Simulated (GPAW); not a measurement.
# GaP (F-43m) in GPAW: notebook, part 2 of 2

GPAW 26.7.0. Earlier steps stand in the parts before.

### 5 Band structure, BLYP, spin-orbit coupling, no magnetisation

The input, run.py:

```python
import numpy as np
from ase.dft.bandgap import bandgap
from ase.io import write
from ase.spacegroup import crystal
from ase.units import GPa
from gpaw import GPAW, PW, setup_paths
from gpaw.spinorbit import soc_eigenstates

setup_paths.insert(0, '.')

# Ga 4a
# P 4c
atoms = crystal(['Ga', 'P'],
                basis=[[0.0, 0.0, 0.0],
                       [0.25, 0.25, 0.25]],
                spacegroup=216, setting=1,  # F-43m
                cellpar=[5.4505, 5.4505, 5.4505, 90.0, 90.0, 90.0],
                primitive_cell=True)

calc = GPAW(mode=PW(600),
            xc='BLYP',
            kpts={'size': (8, 8, 8), 'gamma': True},
            occupations={'name': 'fermi-dirac', 'width': 0.05},
            nbands=11,
            convergence={'density': 1e-05, 'energy': 1e-05},
            eigensolver='davidson',
            maxiter=150,
            txt='gpaw.txt')
atoms.calc = calc
energy = atoms.get_potential_energy()
forces = atoms.get_forces()
stress = atoms.get_stress()
calc.write('gs.gpw')
write('result.traj', atoms)
print(f'Energy: {energy:.6f} eV')
print('Forces (eV/A):')
print(forces.round(4))
print('Stress (GPa):', (stress / GPa).round(3))
print('Fermi level:', round(calc.get_fermi_level(), 4), 'eV')
print(f'Gap: {bandgap(calc)[0]:.4f} eV, direct: {bandgap(calc, direct=True)[0]:.4f} eV')

path = atoms.cell.bandpath('GXWKGLUWLK,UX', npoints=60, eps=1e-4)
bs_calc = calc.fixed_density(kpts=path, symmetry='off', nbands=21,
                             convergence={'bands': 'CBM+6.0', 'eigenstates': 1e-6}, txt='bands.txt')
bs = bs_calc.band_structure()
bs.write('bs.json')
print(f'Gap on the path: {bandgap(bs_calc)[0]:.4f} eV')

soc = soc_eigenstates(bs_calc, theta=90, phi=0)
np.savetxt('soc_bands.dat', soc.eigenvalues(), fmt='%.4f')
mesh = soc_eigenstates('gs.gpw', theta=90, phi=0)
np.savetxt('soc_mesh.dat', mesh.eigenvalues(), fmt='%.4f')
print('Fermi level with spin-orbit coupling:', round(mesh.fermi_level, 4), 'eV')
```

Potentials or basis: PAW data sets generated in the run's folder for this functional, pw.

The run is started by

```
gpaw-setup -f BLYP Ga P
OMP_NUM_THREADS=1 python run.py
```

gpaw.txt:

```text
__  _  _
 | _ |_)|_||  |
 |__||  | ||/\| - 26.7.0

Input parameters:
  mode=PW(ecut=600.0),
  convergence={'density': 1e-05, 'energy': 1e-05},
  eigensolver=Davidson(niter=2),
  kpts=MonkhorstPack(size=(8, 8, 8), gamma=True),
  maxiter=150,
  nbands=11,
  occupations=Occupations(name='fermi-dirac', width=0.05),
  xc=XC(name='BLYP')

Diagonalizing LCAO Hamiltonian
Converting LCAO to pw mode

           P

       Ga

Atoms  # Å, Bohr magnetons
|   | symbol |        x |        y |        z |    initial magnetic moments |
|---|--------|----------|----------|----------|-----------------------------|
| 0 |     Ga | 0.000000 | 0.000000 | 0.000000 | ( 0.0000,  0.0000,  0.0000) |
| 1 |      P | 1.362625 | 1.362625 | 1.362625 | ( 0.0000,  0.0000,  0.0000) |

Unit cell  # Å
| periodic |        x |        y |        z |  lengths |    angles |
|----------|----------|----------|----------|----------|-----------|
|      yes | 0.000000 | 2.725250 | 2.725250 | 3.854086 | 60.000000 |
|      yes | 2.725250 | 0.000000 | 2.725250 | 3.854086 | 60.000000 |
|      yes | 2.725250 | 2.725250 | 0.000000 | 3.854086 | 60.000000 |

Number of symmetries: 24
Symmetry operations  # r_c * U_cc + t_c -> r_c
|    | kind |            matrix            |
|----|------|------------------------------|
|  0 |  E   |  1, 0, 0,  0, 1, 0,  0, 0, 1 |
|  1 |  σ   |  1, 0, 0,  0, 0, 1,  0, 1, 0 |
|  2 |  σ   |  1, 0,-1,  0, 1,-1,  0, 0,-1 |
|  3 |  C3  |  1, 0,-1,  0, 0,-1,  0, 1,-1 |
|  4 |  C3  |  1,-1, 0,  0,-1, 1,  0,-1, 0 |
|  5 |  σ   |  1,-1, 0,  0,-1, 0,  0,-1, 1 |
|  6 |  σ   |  0, 1, 0,  1, 0, 0,  0, 0, 1 |
|  7 |  C3  |  0, 1, 0,  0, 0, 1,  1, 0, 0 |
|  8 |  C2  |  0, 1,-1,  1, 0,-1,  0, 0,-1 |
|  9 |  S4  |  0, 1,-1,  0, 0,-1,  1, 0,-1 |
| 10 |  C3  |  0, 0, 1,  1, 0, 0,  0, 1, 0 |
| 11 |  σ   |  0, 0, 1,  0, 1, 0,  1, 0, 0 |
| 12 |  S4  |  0, 0,-1,  1, 0,-1,  0, 1,-1 |
| 13 |  C3  |  0, 0,-1,  0, 1,-1,  1, 0,-1 |
| 14 |  S4  |  0,-1, 1,  1,-1, 0,  0,-1, 0 |
| 15 |  C2  |  0,-1, 1,  0,-1, 0,  1,-1, 0 |
| 16 |  C3  |  0,-1, 0,  1,-1, 0,  0,-1, 1 |
| 17 |  S4  |  0,-1, 0,  0,-1, 1,  1,-1, 0 |
| 18 |  S4  | -1, 1, 0, -1, 0, 1, -1, 0, 0 |
| 19 |  C3  | -1, 1, 0, -1, 0, 0, -1, 0, 1 |
| 20 |  C3  | -1, 0, 1, -1, 1, 0, -1, 0, 0 |
| 21 |  S4  | -1, 0, 1, -1, 0, 0, -1, 1, 0 |
| 22 |  σ   | -1, 0, 0, -1, 1, 0, -1, 0, 1 |
| 23 |  C2  | -1, 0, 0, -1, 0, 1, -1, 1, 0 |

BZ-sampling:
  Number of BZ points: 512
  Number of IBZ points: 29

  Monkhorst-Pack size: [8, 8, 8]
  Monkhorst-Pack shift: [0.0625, 0.0625, 0.0625]

K-points  # in reciprocal-cell coordinates
|     |                                coordinates |     weight |
|-----|--------------------------------------------|------------|
|   0 | (  0.00000000,   0.00000000,   0.00000000) | 0.00195312 |
|   1 | (  0.12500000,   0.12500000,   0.00000000) | 0.01171875 |
|   2 | (  0.12500000,   0.12500000,   0.12500000) | 0.01562500 |
|   3 | (  0.25000000,   0.12500000,   0.12500000) | 0.02343750 |
|   4 | (  0.25000000,   0.25000000,   0.00000000) | 0.01171875 |
|   5 | (  0.25000000,   0.25000000,   0.12500000) | 0.04687500 |
|   6 | (  0.25000000,   0.25000000,   0.25000000) | 0.01562500 |
|   7 | (  0.37500000,   0.25000000,  -0.37500000) | 0.04687500 |
|   8 | (  0.37500000,   0.25000000,   0.12500000) | 0.04687500 |
|   9 | (  0.37500000,   0.25000000,   0.25000000) | 0.04687500 |
| ... |                                            |            |
|  28 | (  0.50000000,   0.50000000,   0.50000000) | 0.00781250 |

Plane wave coefficients: 1365
Cutoff: 600.0 eV

Spin-components: 1 (collinear spins)
Bands:           11
Projectors:      10
Spin-degeneracy: 2
Datatype:        complex128

Parallelization:
  kpt:    1
  domain: 1
  band:   1

Density:
  Valence electrons: 8.0
  Components: 1
  Grid points: [24 24 24]
  Charge: 0.0  # |e|

Potential:
  Grid points: [24 24 24]

species:
  Ga:
    name:    Gallium
    Z:       31.0
    valence: 3
    core:    28
    charge:  0.0  # [|e|]
    compensation charges:
      type: gauss
      rc: 0.37  # [Å]
      lmax: 2
    cutoffs:
      filter: 2.06  # [Å]
      core: 4.17  # [Å]
    projectors
    | kind |    occ | energy [eV] | rcut [Å] |
    |------|--------|-------------|----------|
    |   4s |  2.000 |      -8.903 |    1.164 |
    |   4p |  1.000 |      -2.515 |    1.164 |
    |    s |        |      18.309 |    1.164 |
    |    p |        |      24.697 |    1.164 |
    |    d |        |       0.000 |    1.164 |

    Using partial waves for Ga as LCAO basis

  P:
    name:    Phosphorus
    Z:       15.0
    valence: 5
    core:    10
    charge:  0.0  # [|e|]
    compensation charges:
      type: gauss
      rc: 0.30  # [Å]
      lmax: 2
    cutoffs:
      filter: 1.69  # [Å]
      core: 1.81  # [Å]
    projectors
    | kind |    occ | energy [eV] | rcut [Å] |
    |------|--------|-------------|----------|
    |   3s |  2.000 |     -13.831 |    0.953 |
    |   3p |  3.000 |      -5.357 |    0.953 |
    |    s |        |      13.380 |    0.953 |
    |    p |        |      21.855 |    0.953 |
    |    d |        |       0.000 |    0.953 |

    Using partial waves for P as LCAO basis

Reference energy: -62202.908923  # eV

eigensolver:
  Davidson
  Converge bands: occupied
  niter=2

density mixing:
  MSR1-Mixer
  Pratt-step length: 0.05
  Maximum mixing coefficient: 0.75
  Old densities: 10
  SVD Regularization: 0.005
  Good broyden scale: 1.0
  Trust region scale: 1.0
  Backstep threshold: 4.0
  History deletion threshold: 6.0
  Fourier metric: weight=20.0, sigma=0.015

occupation numbers:
  Fermi-Dirac:
    width: 0.0500  # eV

poisson solver:
  ecut: 4800.0  # eV

xc functional:
  name: BLYP with 2 nearest neighbor stencil

convergence criteria:
[... 6 lines left out ...]
|iter     | |      energy | eigst |  dens |
|---------|-|-------------|-------|-------|
|iter:   1| |   -7.847386 | -0.22 |       |
|iter:   2| |   -7.808548 | -2.00 | -0.81 |
|iter:   3| |   -7.627200 | -1.68 | -0.84 |
|iter:   4| |   -7.623204 | -3.29 | -1.55 |
|iter:   5| |   -7.623626 | -4.23 | -1.89 |
|iter:   6| |   -7.623658 | -5.01 | -2.65 |
|iter:   7| |   -7.623660c| -6.26 | -3.43 |
|iter:   8| |   -7.623660c| -7.12 | -3.99 |
|iter:   9| |   -7.623660c| -8.19c| -5.06c|

Converged in 9 steps
Energy contributions relative to reference atoms: (reference = -62202.908923)

Energy contributions:
  Kinetic:          29.205401
  Coulomb:         -25.590631
  Zero:              0.017499
  External:          0.000000
  Xc:              -11.255930
  Entropy:          -0.000000
  Spinorbit:         0.000000
  ----------------------------
  Free energy:      -7.623660
  Extrapolated:     -7.623660

dipole moment: (-16.970047, -16.970047, -16.970047)  # |e|*Ang

Fermi level: 6.200
Eigenvalues  # (at kpt = [0.000, 0.000, 0.000])
| band index |      eig [eV] | occ [0-2] |
|------------|---------------|-----------|
|          0 |        -7.090 |     2.000 |
|          1 |         5.357 |     2.000 |
|          2 |         5.357 |     2.000 |
|          3 |         5.357 |     2.000 |
|          4 |         7.144 |     0.000 |
|          5 |         9.333 |     0.000 |
|          6 |         9.333 |     0.000 |
|          7 |         9.333 |     0.000 |
|          8 |        14.440 |     0.000 |
|          9 |        15.175 |     0.000 |
|         10 |        15.701 |     0.000 |

Gap: 1.721 eV
Transition (v -> c):
  (s=0, k=0, n=3, [0.00, 0.00, 0.00]) -> (s=0, k=28, n=4, [0.50, 0.50, 0.50])
Direct/indirect transitions are different
Direct gap: 1.787 eV
Transition at: (s=0, k=0, n=3, [0.00, 0.00, 0.00])

Forces  # eV/Ang
|        x |        y |        z |
|----------|----------|----------|
|  0.00000 | -0.00000 | -0.00000 |  # Ga   0
| -0.00000 |  0.00000 |  0.00000 |  # P    1

Stress tensor  # eV/Ang^3
|         x |         y |         z |
|-----------|-----------|-----------|
| -0.050255 |  0.000000 |  0.000000 |
|  0.000000 | -0.050255 | -0.000000 |
|  0.000000 | -0.000000 | -0.050255 |

# Writing to gs.gpw (mode='')
```

Results:

- Free energy: -7.6237 eV
- Pressure: 8.1 GPa
- Band gap on the k mesh: 1.69 eV, indirect (least direct gap 1.76 eV)
- Band gap along the path: 1.69 eV, indirect (least direct gap 1.76 eV)

Levels at the corners of the path, in eV from the valence-band top:
| point | band 5 | band 6 | band 7 | band 8 | band 9 | band 10 | band 11 | band 12 |
| --- | --- | --- | --- | --- | --- | --- | --- | --- |
| Γ | 0.00 | 0.00 | 0.00 | 0.00 | 1.76 | 1.76 | 3.83 | 3.83 |
| X | -2.67 | -2.67 | -2.64 | -2.64 | 1.82 | 1.82 | 1.93 | 1.93 |
| W | -3.54 | -3.52 | -3.38 | -3.32 | 4.83 | 4.85 | 4.86 | 4.87 |
| K | -3.88 | -3.86 | -2.24 | -2.24 | 2.31 | 2.31 | 4.88 | 4.89 |
| Γ | 0.00 | 0.00 | 0.00 | 0.00 | 1.76 | 1.76 | 3.83 | 3.83 |
| L | -1.17 | -1.17 | -1.09 | -1.09 | 1.69 | 1.69 | 4.78 | 4.78 |
| U | -3.88 | -3.86 | -2.24 | -2.24 | 2.31 | 2.31 | 4.88 | 4.89 |
| W | -3.54 | -3.52 | -3.38 | -3.32 | 4.83 | 4.85 | 4.86 | 4.87 |
| L | -1.17 | -1.17 | -1.09 | -1.09 | 1.69 | 1.69 | 4.78 | 4.78 |
| K | -3.88 | -3.86 | -2.24 | -2.24 | 2.31 | 2.31 | 4.88 | 4.89 |
| U | -3.88 | -3.86 | -2.24 | -2.24 | 2.31 | 2.31 | 4.88 | 4.89 |
| X | -2.67 | -2.67 | -2.64 | -2.64 | 1.82 | 1.82 | 1.93 | 1.93 |

Caveat: the data sets keep Ga 3d, Li 1s and Be 1s frozen, and some such compounds lay over 1.5 % in volume off other programs; spin-orbit coupling was added after a scalar SCF, so levels and gaps hold it while energy, forces, pressure and moments don't; this program's spin-orbit splittings come out too wide for heavy elements.

### 6 Equation of state, BLYP+D4

The input, run.py:

```python
from ase.calculators.mixing import SumCalculator
from ase.eos import EquationOfState
from ase.io import Trajectory
from ase.spacegroup import crystal
from ase.units import GPa
from dftd4.ase import DFTD4
from gpaw import GPAW, PW, setup_paths

setup_paths.insert(0, '.')

# Ga 4a
# P 4c
atoms = crystal(['Ga', 'P'],
                basis=[[0.0, 0.0, 0.0],
                       [0.25, 0.25, 0.25]],
                spacegroup=216, setting=1,  # F-43m
                cellpar=[5.4505, 5.4505, 5.4505, 90.0, 90.0, 90.0],
                primitive_cell=True)

traj = Trajectory('eos.traj', 'w')
volumes, energies = [], []
for x in [0.94, 0.96, 0.98, 1.0, 1.02, 1.04, 1.06]:
    a = atoms.copy()
    a.set_cell(atoms.cell * x**(1 / 3), scale_atoms=True)
    calc = GPAW(mode=PW(600),
                xc='BLYP',
                kpts={'size': (8, 8, 8), 'gamma': True},
                occupations={'name': 'fermi-dirac', 'width': 0.05},
                nbands=11,
                convergence={'density': 1e-05, 'energy': 1e-05},
                eigensolver='davidson',
                maxiter=150,
                txt=f'eos-{x:.2f}.txt')
    a.calc = SumCalculator([calc, DFTD4(method='blyp')])
    energies.append(a.get_potential_energy())
    volumes.append(a.get_volume())
    p = -a.get_stress()[:3].mean() / GPa
    calc.write(f'eos-{x:.2f}.gpw')
    traj.write(a)
    print(f'{x:.2f} {volumes[-1]:10.4f} A^3 {energies[-1]:14.6f} eV {p:9.3f} GPa', flush=True)

v0, e0, B = EquationOfState(volumes, energies, eos='birchmurnaghan').fit()
print(f'V0 = {v0:.4f} A^3, E0 = {e0:.6f} eV, B0 = {B / GPa:.2f} GPa')
```

Potentials or basis: PAW data sets generated in the run's folder for this functional, pw.

The run is started by

```
gpaw-setup -f BLYP Ga P
OMP_NUM_THREADS=1 python run.py
```

The run converged. Its results:

```
Equilibrium volume                      : 20.56 Å³/atom
Bulk modulus                            : 85 GPa
Pressure derivative of the bulk modulus : 4.8
```

Energy against volume, from the lowest point:
```csv
volume (Å³/atom),energy (meV/atom)
19.026,34.86
19.431,18.06
19.836,7.06
20.240,1.22
20.645,0.00
21.050,2.89
21.455,9.45
```

Caveat: the data sets keep Ga 3d, Li 1s and Be 1s frozen, and some such compounds lay over 1.5 % in volume off other programs.

### 7 The runs side by side

```csv
task,level,potentials or basis,spin,cutoff (eV),band path,band points,eigensolver,spin axis theta (degrees),spin axis phi (degrees),grid spacing,gap on the mesh (eV)
band structure,PBE,"GPAW PAW data sets (gpaw-data 1.2.1), lcao:dzp",off,-,"GXWKGLUWLK,UX",60,-,-,-,0.16 Å,1.72
equation of state,BP86,"PAW data sets generated in the run's folder for this functional, pw",off,600,-,-,-,-,-,-,-
equation of state,r2SCAN,"GPAW PAW data sets (gpaw-data 1.2.1), pw",off,600,-,-,-,-,-,-,-
band structure,BLYP,"PAW data sets generated in the run's folder for this functional, pw","SOC, no magnetisation",600,"GXWKGLUWLK,UX",60,davidson,90,0,-,1.69
equation of state,BLYP+D4,"PAW data sets generated in the run's folder for this functional, pw",off,600,-,-,davidson,-,-,-,-
```

Alike in all rows: cell as given; k mesh 8 × 8 × 8; smearing fermi-dirac 0.05 eV.

Caveats: the data sets keep Ga 3d, Li 1s and Be 1s frozen, and some such compounds lay over 1.5 % in volume off other programs (some runs); the real-space grid adds noise to forces (some runs); the basis of atomic orbitals isn't converged, which shifts pressures, moduli and gaps (some runs); the minimum lies near or beyond the end of the volumes run (some runs); the PAW data sets were made with another functional, which shifts forces and pressure a little (some runs); spin-orbit coupling was added after a scalar SCF, so levels and gaps hold it while energy, forces, pressure and moments don't (some runs).

Total energies depend on the potentials used, so only differences within one code and one set of settings carry meaning.

### 8 How close it comes

Step 2. Measured gap of GaP: 2.34 eV (indirect; 10 K; quoted in “Stacking defects in GaP nanowires: Electronic structure and optical properties”, 2018, arxiv:1810.01194). This calculation gives 1.67 eV (-0.67 eV). Spin-orbit coupling on Ga is left out. The value is that of PBE in an atomic basis (GPAW PAW data sets (gpaw-data 1.2.1), lcao:dzp), whose error adds to the functional's,, without temperature or zero-point motion. Semilocal functionals fall short of measured gaps as a rule.

Step 5. Measured gap of GaP: 2.34 eV (indirect; 10 K; quoted in “Stacking defects in GaP nanowires: Electronic structure and optical properties”, 2018, arxiv:1810.01194). This calculation gives 1.69 eV (-0.65 eV). The value is that of BLYP, without temperature or zero-point motion. Semilocal functionals fall short of measured gaps as a rule.

Step 6. Against the measured bulk modulus of GaP, 87.5 GPa (“Phosphorous dimerization in GaP at high pressure”, 2017, arxiv:1709.06667), the calculated 85 GPa is off by -3.2 %. The fit is for a static lattice scaled at fixed shape and fixed fractional positions.
